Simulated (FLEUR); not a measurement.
# MnAu (Pm-3m) in FLEUR: further runs

One crystal, MnAu, is run at these levels: LDA; tasks: band structure.

All numbers are computed with FLEUR MaX-R8.1 (later development tree); they aren't measurements. Logs are shortened: lines on timing, memory, paths and dates and some standing lists are left out, and cuts for length are marked.

## Step 1: The crystal as given

The structure is cubic, space group Pm-3m (No. 221). Conventional cell: a = 3.208 Å, b = 3.208 Å, c = 3.208 Å, α = 90.00°, β = 90.00°, γ = 90.00°. Au (site symmetry m-3m) is surrounded by 8 Mn at 2.78 Å. Mn (site symmetry m-3m) has 8 Au at 2.78 Å as nearest neighbours.

The cell comes from a database or a generator and needn't be the stable form of this composition.

## Step 2: Band structure, LDA, collinear spin, ferromagnetic start

The input, inp.xml:

```xml
<?xml version="1.0" encoding="UTF-8" standalone="no"?>
<fleurInput fleurInputVersion="0.39">
   <comment>
      MnAu                                                                                                
   </comment>
   <calculationSetup>
      <cutoffs Kmax="4.1" Gmax="12.7" GmaxXC="12.7" numbands="0"/>
      <scfLoop itmax="60" minDistance="0.00001" maxIterBroyd="15" imix="Anderson" alpha="0.05" precondParam="0.0" spinf="2.0" sdNocoIR="T"/>
      <coreElectrons ctail="T" frcor="F" kcrel="0" coretail_lmax="0"/>
      <xcFunctional name="vwn" relativisticCorrections="F"/>
      <magnetism jspins="2"/>
      <soc l_soc="F" theta="0.0" phi="0.0" spav="F"/>
      <expertModes spex="0" secvar="F"/>
      <geometryOptimization l_f="F" forcealpha="1.0" forcemix="BFGS" epsdisp="0.00001" epsforce="0.00001"/>
      <ldaU l_linMix="F" mixParam="0.05" spinf="1.0"/>
   </calculationSetup>
   <cell>
      <bzIntegration valenceElectrons="34.0" mode="hist" fermiSmearingEnergy="0.00183747">
         <kPointListSelection listName="default-1"/>
         <!-- k-points included here -->
         <xi:include xmlns:xi="http://www.w3.org/2001/XInclude" href="kpts.xml"> </xi:include>
      </bzIntegration>
      <!-- symmetry operations included here -->
      <xi:include xmlns:xi="http://www.w3.org/2001/XInclude" href="sym.xml"> </xi:include>
      <bulkLattice scale="1.0">
[... 30 lines left out ...]
            <stateOccupation state="(3d5/2)" spinUp="3.0" spinDown="0.0"/>
         </electronConfig>
         <energyParameters s="4" p="4" d="3" f="4"/>
         <lo type="SCLO" l="0" n="3" eDeriv="0"/>
         <lo type="SCLO" l="1" n="3" eDeriv="0"/>
         <lo type="SCLO" l="1" n="3" eDeriv="1"/>
         <lo type="SCLO" l="2" n="3" eDeriv="2"/>
         <lo type="SCLO" l="3" n="4" eDeriv="2"/>
      </species>
   </atomSpecies>
   <atomGroups>
      <atomGroup species="Gold (Au)">
         <relPos label="                   1">.0000000000 .0000000000 .0000000000</relPos>
         <force calculate="T" relaxXYZ="TTT"/>
      </atomGroup>
      <atomGroup species="Manganese 4.001">
         <relPos label="                   2">1.000/2.000 1.000/2.000 1.000/2.000</relPos>
         <force calculate="T" relaxXYZ="TTT"/>
      </atomGroup>
   </atomGroups>
   <output dos="F" band="F" slice="F">
      <checks vchk="F" cdinf="F"/>
      <bandDOS minEnergy="-.5*Htr" maxEnergy="0.5*Htr" sigma="0.015" storeEVData="T"/>
      <vacuumDOS vacdos="F" integ="F" star="F" nstars="0" locx1="0.0" locy1="0.0" locx2="0.0" locy2="0.0" nstm="0" tworkf="0.0"/>
      <unfoldingBand unfoldBand="F" supercellX="1" supercellY="1" supercellZ="1"/>
      <plotting iplot="0" polar="F">
         <plot TwoD="T" vec1="  1.0  0.0  0.0" vec2="  0.0  1.0  0.0" vec3="  0.0  0.0  1.0" zero="  0.0  0.0  0.0" file="plot"/>
      </plotting>
      <chargeDensitySlicing numkpt="0" minEigenval="0.0" maxEigenval="0.0" nnne="0" pallst="F"/>
      <specialOutput eonly="F"/>
      <moessbauerParams electricFieldGradient="T" isomerShift="T" coreHyperfine="T" valenceHyperfine="T"/>
      <magneticCircularDichroism mcd="F" energyLo="-10.0" energyUp="0.0"/>
   </output>
  <!-- We include the file relax.xml here to enable relaxations (see documentation) -->
  <xi:include xmlns:xi="http://www.w3.org/2001/XInclude" href="relax.xml"> <xi:fallback/> </xi:include>
</fleurInput>
```

The input, crystal.txt:

```
MnAu
&input cartesian=F /
3.2077580700  0.0000000000  0.0000000000
0.0000000000  3.2077580700  0.0000000000
0.0000000000  0.0000000000  3.2077580700
1.8897261246
1.0 1.0 1.0

2
79 0.0000000000  0.0000000000  0.0000000000
25 0.5000000000  0.5000000000  0.5000000000 : 4.001

&kpt div1=8 div2=8 div3=8 gamma=T /
```

The input, inp.xml (bands):

```
<?xml version="1.0" encoding="UTF-8" standalone="no"?>
<fleurInput fleurInputVersion="0.39">
   <comment>
      MnAu                                                                                                
   </comment>
   <calculationSetup>
      <cutoffs Kmax="4.1" Gmax="12.7" GmaxXC="12.7" numbands="0"/>
      <scfLoop itmax="60" minDistance="0.00001" maxIterBroyd="15" imix="Anderson" alpha="0.05" precondParam="0.0" spinf="2.0" sdNocoIR="T"/>
      <coreElectrons ctail="T" frcor="F" kcrel="0" coretail_lmax="0"/>
      <xcFunctional name="vwn" relativisticCorrections="F"/>
      <magnetism jspins="2"/>
      <soc l_soc="F" theta="0.0" phi="0.0" spav="F"/>
      <expertModes spex="0" secvar="F"/>
      <geometryOptimization l_f="F" forcealpha="1.0" forcemix="BFGS" epsdisp="0.00001" epsforce="0.00001"/>
      <ldaU l_linMix="F" mixParam="0.05" spinf="1.0"/>
   </calculationSetup>
   <cell>
      <bzIntegration valenceElectrons="34.0" mode="hist" fermiSmearingEnergy="0.00183747">
         <kPointListSelection listName="path-1"/>
         <!-- k-points included here -->
         <xi:include xmlns:xi="http://www.w3.org/2001/XInclude" href="kpts.xml"> </xi:include>
      </bzIntegration>
      <!-- symmetry operations included here -->
      <xi:include xmlns:xi="http://www.w3.org/2001/XInclude" href="sym.xml"> </xi:include>
      <bulkLattice scale="1.0">
[... 31 lines left out ...]
         </electronConfig>
         <energyParameters s="4" p="4" d="3" f="4"/>
         <lo type="SCLO" l="0" n="3" eDeriv="0"/>
         <lo type="SCLO" l="1" n="3" eDeriv="0"/>
         <lo type="SCLO" l="1" n="3" eDeriv="1"/>
         <lo type="SCLO" l="2" n="3" eDeriv="2"/>
         <lo type="SCLO" l="3" n="4" eDeriv="2"/>
      </species>
   </atomSpecies>
   <atomGroups>
      <atomGroup species="Gold (Au)">
         <relPos label="                   1">.0000000000 .0000000000 .0000000000</relPos>
         <force calculate="T" relaxXYZ="TTT"/>
      </atomGroup>
      <atomGroup species="Manganese 4.001">
         <relPos label="                   2">1.000/2.000 1.000/2.000 1.000/2.000</relPos>
         <force calculate="T" relaxXYZ="TTT"/>
      </atomGroup>
   </atomGroups>
   <output dos="F" band="T" slice="F">
      <checks vchk="F" cdinf="F"/>
      <bandDOS minEnergy="-.5*Htr" maxEnergy="0.5*Htr" sigma="0.015" storeEVData="T"/>
      <vacuumDOS vacdos="F" integ="F" star="F" nstars="0" locx1="0.0" locy1="0.0" locx2="0.0" locy2="0.0" nstm="0" tworkf="0.0"/>
      <unfoldingBand unfoldBand="F" supercellX="1" supercellY="1" supercellZ="1"/>
      <plotting iplot="0" polar="F">
         <plot TwoD="T" vec1="  1.0  0.0  0.0" vec2="  0.0  1.0  0.0" vec3="  0.0  0.0  1.0" zero="  0.0  0.0  0.0" file="plot"/>
      </plotting>
      <chargeDensitySlicing numkpt="0" minEigenval="0.0" maxEigenval="0.0" nnne="0" pallst="F"/>
      <specialOutput eonly="F"/>
      <moessbauerParams electricFieldGradient="T" isomerShift="T" coreHyperfine="T" valenceHyperfine="T"/>
      <magneticCircularDichroism mcd="F" energyLo="-10.0" energyUp="0.0"/>
   </output>
  <!-- We include the file relax.xml here to enable relaxations (see documentation) -->
  <xi:include xmlns:xi="http://www.w3.org/2001/XInclude" href="relax.xml"> <xi:fallback/> </xi:include>
</fleurInput>
```

Potentials or basis: all-electron, FLAPW.

The run is started by

```
$ inpgen -f crystal.txt -profile fastHighL
$ # inp.xml edited to the form shown
$ fleur_MPI
$ fleur_MPI   # second run, on inp.xml (bands)
```

The log of the run:

```text
Welcome to FLEUR        (www.flapw.de)
      MaX-Release 8.1          (www.max-centre.eu)

 ========== k-point set info ==========
 Selected k-point list: default-1
 k-point list type: mesh
 8 x 8 x 8
 Number of k points: 35

 ------------Calculation Setup---------------------------
 Number of MPI-tasks      :            1
 Number of PE/node        :            1
 Number of OMP-threads    :            1
 Most efficient MPI parallelization for:
           1           5           7          35
 Additional eigenvalue parallelization possible
 Number of basis functions:          350
 Approximate size of matrices (H+S) per k-point:         0.002 GB
 --------------------------------------------------------
 Iteration:     1   Distance:      21.99741465 me/bohr^3
 Iteration:     2   Distance:      14.94395053 me/bohr^3
 Iteration:     3   Distance:       8.29260243 me/bohr^3
 Iteration:     4   Distance:       6.37571522 me/bohr^3
 Iteration:     5   Distance:       3.73012595 me/bohr^3
 Iteration:     6   Distance:       3.24046557 me/bohr^3
 Iteration:     7   Distance:       1.31748090 me/bohr^3
 Iteration:     8   Distance:       1.79205076 me/bohr^3
 Iteration:     9   Distance:       0.19670158 me/bohr^3
 Iteration:    10   Distance:       0.18719154 me/bohr^3
 Iteration:    11   Distance:       0.05273473 me/bohr^3
 Iteration:    12   Distance:       0.03281482 me/bohr^3
 Iteration:    13   Distance:       0.01220545 me/bohr^3
 Iteration:    14   Distance:       0.00417470 me/bohr^3
 Iteration:    15   Distance:       0.00382119 me/bohr^3
 Iteration:    16   Distance:       0.00371390 me/bohr^3
 Iteration:    17   Distance:       0.00321528 me/bohr^3
 Iteration:    18   Distance:       0.00048304 me/bohr^3
 Iteration:    19   Distance:       0.00012731 me/bohr^3
 Iteration:    20   Distance:       0.00008169 me/bohr^3
 Iteration:    21   Distance:       0.00008170 me/bohr^3
 Iteration:    22   Distance:       0.00000937 me/bohr^3

 ********************************************************************
 Run finished successfully
 Stop message:
   all done
 ********************************************************************
```

Wall time 90 s (1 thread of Arm Neoverse V1, shared host); peak memory 0.07 GiB.

What came out:

* Free energy: -549506.2015 eV
* Band gap along the path: none (metal or under the smearing width)
* Net moment: 3.97 μB per cell
* Site moments: Au +0.08; Mn +3.81 μB
* Valence electrons inside the program's atomic spheres: Au 17.25; Mn 13.71 (radii Au 2.43, Mn 2.43 bohr)

Levels at the corners of the path, in eV from the Fermi level:
Spin up:
| point | band 16 | band 17 | band 18 | band 19 | band 20 | band 21 | band 22 | band 23 |
| --- | --- | --- | --- | --- | --- | --- | --- | --- |
| Γ | -2.22 | -1.36 | -1.36 | -1.36 | 6.13 | 6.13 | 6.13 | 11.45 |
| X | -2.54 | -2.54 | -2.20 | -2.02 | -1.12 | 12.02 | 12.02 | 12.25 |
| M | -1.72 | -1.13 | -1.13 | -0.92 | -0.92 | 2.44 | 5.10 | 12.78 |
| Γ | -2.22 | -1.36 | -1.36 | -1.36 | 6.13 | 6.13 | 6.13 | 11.45 |
| R | -2.97 | -1.69 | -1.69 | 3.02 | 5.46 | 5.49 | 5.49 | 5.49 |
| X | -2.54 | -2.54 | -2.20 | -2.02 | -1.12 | 12.02 | 12.02 | 12.25 |
| M | -1.72 | -1.13 | -1.13 | -0.92 | -0.92 | 2.44 | 5.10 | 12.78 |
| R | -2.97 | -1.69 | -1.69 | 3.02 | 5.46 | 5.49 | 5.49 | 5.49 |
Spin down:
```
point  band 12  band 13  band 14  band 15  band 16  band 17  band 18  band 19
    Γ    -3.95    -3.95    -3.95     0.65     0.65     1.72     1.72     1.72
    X    -4.48    -3.98    -3.68    -2.09    -0.20     0.46     0.46     1.29
    M    -4.76    -2.96    -1.53    -0.48    -0.48     0.97     1.77     1.77
    Γ    -3.95    -3.95    -3.95     0.65     0.65     1.72     1.72     1.72
    R    -2.92    -2.92    -1.29    -1.29    -1.29     1.96     1.96     3.07
    X    -4.48    -3.98    -3.68    -2.09    -0.20     0.46     0.46     1.29
    M    -4.76    -2.96    -1.53    -0.48    -0.48     0.97     1.77     1.77
    R    -2.92    -2.92    -1.29    -1.29    -1.29     1.96     1.96     3.07
```

Core levels (eV from the Fermi level):
| atom | levels |
| --- | --- |
| 1 Au | 1s1/2 -80590.5, 2s1/2 -14207.8, 2p1/2 -13626.9, 2p3/2 -11792.9, 3s1/2 -3351.2, 3p1/2 -3089.7, 3p3/2 -2685.1, 4s1/2 -725.0, 3d3/2 -2250.2, 3d5/2 -2163.1, 4p1/2 -613.6, 4p3/2 -516.3, 4d3/2 -333.8, 4d5/2 -315.7, 4f5/2 -81.4, 4f7/2 -77.6 |
| 2 Mn | 1s1/2 -6406.5, 2s1/2 -735.9, 2p1/2 -630.2, 2p3/2 -619.8 |

Caveat: spin-orbit coupling is left out, which moves the levels of the heavy elements.

## Step 3: Band structure, LDA, collinear spin, ferromagnetic start, spin-orbit coupling

Changes to inp.xml since step 2:

```diff
@@ -6,3 +6,3 @@
    <calculationSetup>
-      <cutoffs Kmax="4.1" Gmax="12.7" GmaxXC="12.7" numbands="0"/>
+      <cutoffs Kmax="4.1" Gmax="12.7" GmaxXC="12.7" numbands="all"/>
       <scfLoop itmax="60" minDistance="0.00001" maxIterBroyd="15" imix="Anderson" alpha="0.05" precondParam="0.0" spinf="2.0" sdNocoIR="T"/>
@@ -11,3 +11,3 @@
       <magnetism jspins="2"/>
-      <soc l_soc="F" theta="0.0" phi="0.0" spav="F"/>
+      <soc l_soc="T" theta="0.0" phi="0.0" spav="F"/>
       <expertModes spex="0" secvar="F"/>
```

Changes to crystal.txt since step 2:

```diff
@@ -12,2 +12,3 @@
 
-&kpt div1=8 div2=8 div3=8 gamma=T /
+&soc 0.0 0.0 /
+&kpt div1=6 div2=6 div3=6 gamma=T /
```

Changes to inp.xml (bands) since step 2:

```diff
@@ -6,3 +6,3 @@
    <calculationSetup>
-      <cutoffs Kmax="4.1" Gmax="12.7" GmaxXC="12.7" numbands="0"/>
+      <cutoffs Kmax="4.1" Gmax="12.7" GmaxXC="12.7" numbands="all"/>
       <scfLoop itmax="60" minDistance="0.00001" maxIterBroyd="15" imix="Anderson" alpha="0.05" precondParam="0.0" spinf="2.0" sdNocoIR="T"/>
@@ -11,3 +11,3 @@
       <magnetism jspins="2"/>
-      <soc l_soc="F" theta="0.0" phi="0.0" spav="F"/>
+      <soc l_soc="T" theta="0.0" phi="0.0" spav="F"/>
       <expertModes spex="0" secvar="F"/>
```

Potentials or basis: all-electron, FLAPW.

The run is started by

```
$ inpgen -f crystal.txt -profile fastHighL
$ # inp.xml edited to the form shown
$ fleur_MPI
$ fleur_MPI   # second run, on inp.xml (bands)
```

It took 26 min on 1 thread of Arm Neoverse V1, shared host; peak memory 0.45 GiB.

The run converged. Its results:

```yaml
Free_energy: -549508.5309 eV
Band_gap_along_the_path: none (metal or under the smearing width)
Net_moment: 3.92 μB per cell
Site_moments: Au +0.07; Mn +3.76 μB
Valence_electrons_inside_the_program's_atomic_spheres: Au 17.24; Mn 13.72 (radii Au 2.43, Mn 2.43 bohr)
```

Levels at the corners of the path, in eV from the Fermi level:
```csv
point,band 31,band 32,band 33,band 34,band 35,band 36,band 37,band 38
Γ,-1.42,-1.30,-1.22,0.66,0.66,1.66,1.72,1.77
X,-2.51,-2.10,-2.00,-1.98,-1.09,-0.19,0.45,0.46
M,-1.23,-1.03,-0.99,-0.82,-0.62,-0.17,0.98,1.72
Γ,-1.42,-1.30,-1.22,0.66,0.66,1.66,1.72,1.77
R,-1.66,-1.47,-1.30,-1.12,1.96,1.96,2.99,3.03
X,-2.51,-2.10,-2.00,-1.98,-1.09,-0.19,0.45,0.46
M,-1.23,-1.03,-0.99,-0.82,-0.62,-0.17,0.98,1.72
R,-1.66,-1.47,-1.30,-1.12,1.96,1.96,2.99,3.03
```

Orbital moments (μB): Au +0.030; Mn -0.029

Core levels (eV from the Fermi level):
| atom | levels |
| --- | --- |
| 1 Au | 1s1/2 -80590.7, 2s1/2 -14207.9, 2p1/2 -13627.0, 2p3/2 -11793.0, 3s1/2 -3351.3, 3p1/2 -3089.9, 3p3/2 -2685.2, 4s1/2 -725.2, 3d3/2 -2250.3, 3d5/2 -2163.3, 4p1/2 -613.8, 4p3/2 -516.5, 4d3/2 -334.0, 4d5/2 -315.9, 4f5/2 -81.5, 4f7/2 -77.7 |
| 2 Mn | 1s1/2 -6406.5, 2s1/2 -735.9, 2p1/2 -630.2, 2p3/2 -619.8 |
